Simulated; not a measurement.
Input, command and steps of a relaxation.

```yaml
crystal:
  lattice:
    - [5.0341363141, 0.0, 0.0216377685]
    - [0.0, 3.5730066997, 0.0]
    - [-1.1169862165, 0.0, 8.7388552982]
  atoms:
    - { symbol: Zr, position: [0.2834043108, 0.75, 0.6563621526] }
    - { symbol: Zr, position: [0.7165956892, 0.25, 0.3436378474] }
    - { symbol: S, position: [0.8789788667, 0.75, 0.164237799] }
    - { symbol: S, position: [0.1210211333, 0.25, 0.835762201] }
    - { symbol: S, position: [0.2377091579, 0.25, 0.4441787297] }
    - { symbol: S, position: [0.7622908421, 0.75, 0.5558212703] }
    - { symbol: S, position: [0.5296666892, 0.25, 0.8306170221] }
    - { symbol: S, position: [0.4703333108, 0.75, 0.1693829779] }
basis:
  ecutwfc: 420
kpoints:
  mp_grid: { grid: [6, 8, 4] }
hamiltonian:
  xc: pbe
  dispersion: d3bj
scf:
  occupations: { method: gaussian, width: 0.02 }
output:
  forces: true
  stress: true
  eigenvalues: true
relax:
  adjacent_minimum: "off"
  f_tol: 0.01
  max_steps: 30
  cell: { stress_tol: 0.1, fix: [volume] }
```

```bash
dft run input.yaml --threads 2 --pin off --max-ram 5120MiB --backend cpu --events-out ev --progress --plain --runs-dir out
```

Method: DFT PBE+D3(BJ), scalar-relativistic, plane waves, PAW.

The volume is held at 0.97 times that of the relaxed cell.

Of 6 frames 5 are shown, positions in Å and forces in eV/Å; the SCF threshold varies from step to step. Steps run on the plane waves of an earlier cell, with a Pulay correction in the pressure. The basis is chosen afresh for the last frame, the zero of the energies, and at times for earlier ones too; energy and pressure step there, also at an unchanged geometry. The mark taken_back stands on steps that the optimiser undid.

```xyz
8
Lattice="5.0341 0.0000 0.0216 0.0000 3.5730 0.0000 -1.1170 0.0000 8.7389" Properties=species:S:1:pos:R:3:forces:R:3 pbc="T T T" step=1 free_energy_over_end_meV_per_atom=3.57 pressure_GPa=3.27
Zr    0.6935    2.6798    5.7420   -0.0085    0.0000   -0.0247
Zr    3.2236    0.8933    3.0185    0.0085    0.0000    0.0247
S     4.2414    2.6798    1.4543    0.3920    0.0000   -0.2185
S    -0.3243    0.8933    7.3062   -0.3920    0.0000    0.2185
S     0.7005    0.8933    3.8868    0.0004    0.0000   -0.1841
S     3.2166    2.6798    4.8737   -0.0004    0.0000    0.1841
S     1.7386    0.8933    7.2701    0.3993    0.0000    0.2071
S     2.1785    2.6798    1.4904   -0.3993    0.0000   -0.2071
8
Lattice="5.0677 0.0000 0.0227 0.0000 3.5931 0.0000 -1.1221 0.0000 8.6320" Properties=species:S:1:pos:R:3:forces:R:3 pbc="T T T" step=2 free_energy_over_end_meV_per_atom=10.23 pressure_GPa=-0.42 taken_back
Zr    0.6992    2.6948    5.7441    0.0040    0.0000   -0.1597
Zr    3.2465    0.8983    2.9107   -0.0040    0.0000    0.1597
S     4.2712    2.6948    1.3018    0.0014    0.0000    0.3412
S    -0.3255    0.8983    7.3530   -0.0014    0.0000   -0.3412
S     0.7060    0.8983    3.8388    0.0063    0.0000    0.0245
S     3.2396    2.6948    4.8160   -0.0063    0.0000   -0.0245
S     1.7529    0.8983    7.3150    0.0021    0.0000   -0.4941
S     2.1928    2.6948    1.3398   -0.0021    0.0000    0.4941
8
Lattice="5.0523 0.0000 0.0281 0.0000 3.5882 0.0000 -1.1095 0.0000 8.6692" Properties=species:S:1:pos:R:3:forces:R:3 pbc="T T T" step=3 free_energy_over_end_meV_per_atom=0.08 pressure_GPa=1.51
Zr    0.7013    2.6911    5.7173   -0.0013    0.0000    0.0047
Zr    3.2415    0.8970    2.9800    0.0013    0.0000   -0.0047
S     4.2659    2.6911    1.4020    0.0414    0.0000   -0.0268
S    -0.3231    0.8970    7.2953   -0.0414    0.0000    0.0268
S     0.7084    0.8970    3.8440    0.0015    0.0000   -0.0052
S     3.2344    2.6911    4.8532   -0.0015    0.0000    0.0052
S     1.7584    0.8970    7.2534    0.0382    0.0000   -0.0096
S     2.1844    2.6911    1.4438   -0.0382    0.0000    0.0096
8
Lattice="5.0469 0.0000 0.0284 0.0000 3.5906 0.0000 -1.1078 0.0000 8.6727" Properties=species:S:1:pos:R:3:forces:R:3 pbc="T T T" step=4 free_energy_over_end_meV_per_atom=0.03 pressure_GPa=1.40
Zr    0.7002    2.6929    5.7223   -0.0014    0.0000   -0.0006
Zr    3.2389    0.8976    2.9787    0.0014    0.0000    0.0006
S     4.2629    2.6929    1.3991    0.0065    0.0000   -0.0126
S    -0.3239    0.8976    7.3020   -0.0065    0.0000    0.0126
S     0.7083    0.8976    3.8485   -0.0028    0.0000   -0.0092
S     3.2307    2.6929    4.8526    0.0028    0.0000    0.0092
S     1.7599    0.8976    7.2562    0.0049    0.0000   -0.0155
S     2.1792    2.6929    1.4448   -0.0049    0.0000    0.0155
8
Lattice="5.0437 0.0000 0.0244 0.0000 3.5921 0.0000 -1.1140 0.0000 8.6751" Properties=species:S:1:pos:R:3:forces:R:3 pbc="T T T" step=6 free_energy_over_end_meV_per_atom=0.00 pressure_GPa=1.37
Zr    0.6962    2.6941    5.7230   -0.0022    0.0000    0.0028
Zr    3.2335    0.8980    2.9765    0.0022    0.0000   -0.0028
S     4.2523    2.6941    1.3906    0.0004    0.0000    0.0013
S    -0.3226    0.8980    7.3090   -0.0004    0.0000   -0.0013
S     0.7037    0.8980    3.8486    0.0021    0.0000    0.0020
S     3.2260    2.6941    4.8509   -0.0021    0.0000   -0.0020
S     1.7612    0.8980    7.2502    0.0025    0.0000   -0.0009
S     2.1685    2.6941    1.4493   -0.0025    0.0000    0.0009
```

The run took 63 s on 2 threads of Arm Neoverse V2 (shared host), peak memory 0.62 GiB.